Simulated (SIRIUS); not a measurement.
**TiAs in SIRIUS: convergence with gk cutoff**

Input of the first run (gk cutoff 2.02 1/bohr); the others differ in this setting and in those tied to it:

File sirius.json:

```json
{
  "control": {
    "processing_unit": "cpu",
    "std_evp_solver_name": "lapack",
    "gen_evp_solver_name": "lapack",
    "verbosity": 2,
    "print_forces": true,
    "ortho_rf": true,
    "use_second_variation": true,
    "rmt_max": 3.0,
    "num_bands_to_print": 24,
    "save_wf": true
  },
  "parameters": {
    "electronic_structure_method": "full_potential_lapwlo",
    "xc_functionals": ["XC_LDA_X", "XC_LDA_C_PW"],
    "core_relativity": "dirac",
    "valence_relativity": "iora",
    "num_fv_states": 48,
    "smearing": "fermi_dirac",
    "smearing_width": 0.0018374661,
    "pw_cutoff": 20,
    "gk_cutoff": 2.02,
    "lmax_apw": 10,
    "lmax_rho": 8,
    "lmax_pot": 8,
    "num_mag_dims": 0,
    "auto_rmt": 0,
    "ngridk": [8, 8, 5],
    "shiftk": [0, 0, 0],
    "num_dft_iter": 80,
    "energy_tol": 1e-07,
    "density_tol": 1e-05,
    "use_symmetry": true
  },
  "settings": {"tol_ne": 1e-10},
  "iterative_solver": {"type": "exact"},
  "mixer": {"type": "anderson", "beta": 0.5, "max_history": 8},
  "unit_cell": {
    "lattice_vectors": [[6.9545464664, 0.0, 0.0], [-3.4772732332, 6.0228139117, 0.0], [0.0, 0.0, 11.3830809715]],
    "atom_types": ["As", "Ti"],
    "atom_files": {"As": "As.json", "Ti": "Ti.json"},
    "atoms": {
      "As": [[0.3333333333, 0.6666666667, 0.25], [0.6666666667, 0.3333333333, 0.75]],
      "Ti": [[0.0, 0.0, 0.0], [0.0, 0.0, 0.5]]
    }
  }
}
```

As.json

```json
{
  "name": "arsenic",
  "symbol": "As",
  "number": 33,
  "mass": 74.9216,
  "rmin": 1e-06,
  "rmt": 2.4,
  "nrmt": 800,
  "rinf": 15.07,
  "core": "1s2s2p",
  "valence": [
    {"basis": [{"enu": 0.09, "dme": 0, "n": 0, "auto": 0}, {"enu": 0.09, "dme": 1, "n": 0, "auto": 0}]},
    {"l": 0, "n": 1, "basis": [{"enu": 0.0686, "dme": 0, "n": 0, "auto": 0}]},
    {"l": 1, "n": 2, "basis": [{"enu": 0.19, "dme": 0, "n": 0, "auto": 0}]},
    {"l": 2, "n": 3, "basis": [{"enu": 0.19, "dme": 0, "n": 0, "auto": 0}]},
    {"l": 3, "n": 4, "basis": [{"enu": 0.19, "dme": 0, "n": 0, "auto": 0}]}
  ],
  "lo": [
    {
      "l": 0,
      "basis": [{"enu": 0.0686, "dme": 0, "n": 0, "auto": 0}, {"enu": 0.0686, "dme": 1, "n": 0, "auto": 0}]
    },
    {
      "l": 0,
      "basis": [{"enu": 0.0686, "dme": 1, "n": 0, "auto": 0}, {"enu": 0.0686, "dme": 2, "n": 0, "auto": 0}]
    },
    {
      "l": 0,
      "basis": [{"enu": -6.5608, "dme": 0, "n": 3, "auto": 1}, {"enu": -6.5608, "dme": 1, "n": 3, "auto": 1}]
    },
    {
      "l": 0,
      "basis": [{"enu": 0.0686, "dme": 0, "n": 0, "auto": 0}, {"enu": 2.1519, "dme": 0, "n": 0, "auto": 0}]
    },
    {"l": 1, "basis": [{"enu": 0.19, "dme": 0, "n": 0, "auto": 0}, {"enu": 0.19, "dme": 1, "n": 0, "auto": 0}]},
    {
      "l": 1,
      "basis": [{"enu": -4.5109, "dme": 0, "n": 3, "auto": 1}, {"enu": -4.5109, "dme": 1, "n": 3, "auto": 1}]
    },
    {
      "l": 1,
      "basis": [{"enu": -4.5109, "dme": 1, "n": 3, "auto": 1}, {"enu": 0.19, "dme": 0, "n": 0, "auto": 0}]
    },
    {"l": 1, "basis": [{"enu": 0.19, "dme": 0, "n": 0, "auto": 0}, {"enu": 3.3844, "dme": 0, "n": 0, "auto": 0}]},
    {"l": 2, "basis": [{"enu": 0.19, "dme": 0, "n": 0, "auto": 0}, {"enu": 0.19, "dme": 1, "n": 0, "auto": 0}]},
    {
      "l": 2,
      "basis": [{"enu": -1.1185, "dme": 0, "n": 3, "auto": 1}, {"enu": -1.1185, "dme": 1, "n": 3, "auto": 1}]
    },
    {
      "l": 2,
      "basis": [{"enu": -1.1185, "dme": 1, "n": 3, "auto": 1}, {"enu": 0.19, "dme": 0, "n": 0, "auto": 0}]
    },
    {"l": 2, "basis": [{"enu": 0.19, "dme": 0, "n": 0, "auto": 0}, {"enu": 3.8011, "dme": 0, "n": 0, "auto": 0}]},
    {"l": 3, "basis": [{"enu": 0.19, "dme": 0, "n": 0, "auto": 0}, {"enu": 0.19, "dme": 1, "n": 0, "auto": 0}]},
    {"l": 3, "basis": [{"enu": 0.19, "dme": 0, "n": 0, "auto": 0}, {"enu": 3.2108, "dme": 0, "n": 0, "auto": 0}]}
  ],
  "free_atom": [... radial grid and density of the free atom, the start of the SCF ...]
}
```

The input Ti.json:

```json
{
  "name": "titanium",
  "symbol": "Ti",
  "number": 22,
  "mass": 47.867,
  "rmin": 1e-06,
  "rmt": 2.4,
  "nrmt": 800,
  "rinf": 17.51,
  "core": "1s2s2p",
  "valence": [
    {"basis": [{"enu": 0.09, "dme": 0, "n": 0, "auto": 0}, {"enu": 0.09, "dme": 1, "n": 0, "auto": 0}]},
    {"l": 0, "n": 1, "basis": [{"enu": 0.19, "dme": 0, "n": 0, "auto": 0}]},
    {"l": 1, "n": 2, "basis": [{"enu": 0.19, "dme": 0, "n": 0, "auto": 0}]},
    {"l": 2, "n": 3, "basis": [{"enu": 0.19, "dme": 0, "n": 0, "auto": 0}]},
    {"l": 3, "n": 4, "basis": [{"enu": 0.19, "dme": 0, "n": 0, "auto": 0}]}
  ],
  "lo": [
    {"l": 0, "basis": [{"enu": 0.19, "dme": 0, "n": 0, "auto": 0}, {"enu": 0.19, "dme": 1, "n": 0, "auto": 0}]},
    {
      "l": 0,
      "basis": [{"enu": -1.9303, "dme": 0, "n": 3, "auto": 1}, {"enu": -1.9303, "dme": 1, "n": 3, "auto": 1}]
    },
    {
      "l": 0,
      "basis": [{"enu": -1.9303, "dme": 1, "n": 3, "auto": 1}, {"enu": 0.19, "dme": 0, "n": 0, "auto": 0}]
    },
    {"l": 0, "basis": [{"enu": 0.19, "dme": 0, "n": 0, "auto": 0}, {"enu": 2.9678, "dme": 0, "n": 0, "auto": 0}]},
    {"l": 1, "basis": [{"enu": 0.19, "dme": 0, "n": 0, "auto": 0}, {"enu": 0.19, "dme": 1, "n": 0, "auto": 0}]},
    {
      "l": 1,
      "basis": [{"enu": -1.0703, "dme": 0, "n": 3, "auto": 1}, {"enu": -1.0703, "dme": 1, "n": 3, "auto": 1}]
    },
    {
      "l": 1,
      "basis": [{"enu": -1.0703, "dme": 1, "n": 3, "auto": 1}, {"enu": 0.19, "dme": 0, "n": 0, "auto": 0}]
    },
    {"l": 1, "basis": [{"enu": 0.19, "dme": 0, "n": 0, "auto": 0}, {"enu": 3.3844, "dme": 0, "n": 0, "auto": 0}]},
    {"l": 2, "basis": [{"enu": 0.19, "dme": 0, "n": 0, "auto": 0}, {"enu": 0.19, "dme": 1, "n": 0, "auto": 0}]},
    {"l": 2, "basis": [{"enu": 0.19, "dme": 1, "n": 0, "auto": 0}, {"enu": 0.19, "dme": 2, "n": 0, "auto": 0}]},
    {"l": 2, "basis": [{"enu": 0.19, "dme": 0, "n": 0, "auto": 0}, {"enu": 2.8983, "dme": 0, "n": 0, "auto": 0}]},
    {"l": 3, "basis": [{"enu": 0.19, "dme": 0, "n": 0, "auto": 0}, {"enu": 0.19, "dme": 1, "n": 0, "auto": 0}]},
    {"l": 3, "basis": [{"enu": 0.19, "dme": 0, "n": 0, "auto": 0}, {"enu": 3.2108, "dme": 0, "n": 0, "auto": 0}]}
  ],
  "free_atom": [... radial grid and density of the free atom, the start of the SCF ...]
}
```

sirius_start.json

```json
{
  "control": {
    "processing_unit": "cpu",
    "std_evp_solver_name": "lapack",
    "gen_evp_solver_name": "lapack",
    "verbosity": 1,
    "print_forces": false,
    "ortho_rf": true,
    "use_second_variation": true,
    "rmt_max": 3.0,
    "num_bands_to_print": 24,
    "save_wf": false
  },
  "parameters": {
    "electronic_structure_method": "full_potential_lapwlo",
    "xc_functionals": ["XC_LDA_X", "XC_LDA_C_PW"],
    "core_relativity": "dirac",
    "valence_relativity": "iora",
    "num_fv_states": 48,
    "smearing": "fermi_dirac",
    "smearing_width": 0.0055123983,
    "pw_cutoff": 20,
    "gk_cutoff": 1.61,
    "lmax_apw": 10,
    "lmax_rho": 8,
    "lmax_pot": 8,
    "num_mag_dims": 0,
    "auto_rmt": 0,
    "ngridk": [3, 3, 2],
    "shiftk": [0, 0, 0],
    "num_dft_iter": 30,
    "energy_tol": 0.01,
    "density_tol": 0.05,
    "use_symmetry": true
  },
  "settings": {"tol_ne": 1e-10},
  "iterative_solver": {"type": "exact"},
  "mixer": {"type": "anderson", "beta": 0.5, "max_history": 8},
  "unit_cell": {
    "lattice_vectors": [[6.9545464664, 0.0, 0.0], [-3.4772732332, 6.0228139117, 0.0], [0.0, 0.0, 11.3830809715]],
    "atom_types": ["As", "Ti"],
    "atom_files": {"As": "As.json", "Ti": "Ti.json"},
    "atoms": {
      "As": [[0.3333333333, 0.6666666667, 0.25], [0.6666666667, 0.3333333333, 0.75]],
      "Ti": [[0.0, 0.0, 0.0], [0.0, 0.0, 0.5]]
    }
  }
}
```

Potentials or basis: all-electron FP-LAPW, apw+lo standard.

Command:

```console
$ OMP_NUM_THREADS=1 sirius.scf --input=sirius_start.json --output=start.json
$ OMP_NUM_THREADS=1 sirius.scf --input=sirius.json --output=output.json --task=1
```

The cell is a database's computed one.

Hardware: 1 thread of Intel(R) Xeon(R) 6975P-C (Granite Rapids), with other jobs on the host.

```csv
gk cutoff,"energy less the tightest run, at zero smearing (meV/atom)",SCF cycles,CPU time (s),peak memory (GiB)
2.02 1/bohr,1480.54,9,49,0.57
2.38 1/bohr,547.62,8,50,0.58
2.75 1/bohr,166.46,8,52,0.6
3.12 1/bohr,46.93,8,60,0.63
3.48 1/bohr,12.78,7,74,0.66
3.85 1/bohr,2.71,7,100,0.76
4.22 1/bohr,0.00,7,160,0.96
```

Not settled before the last step: the energy (to 1 meV/atom). The tightest run that finished is the yardstick and may itself not be fully converged.
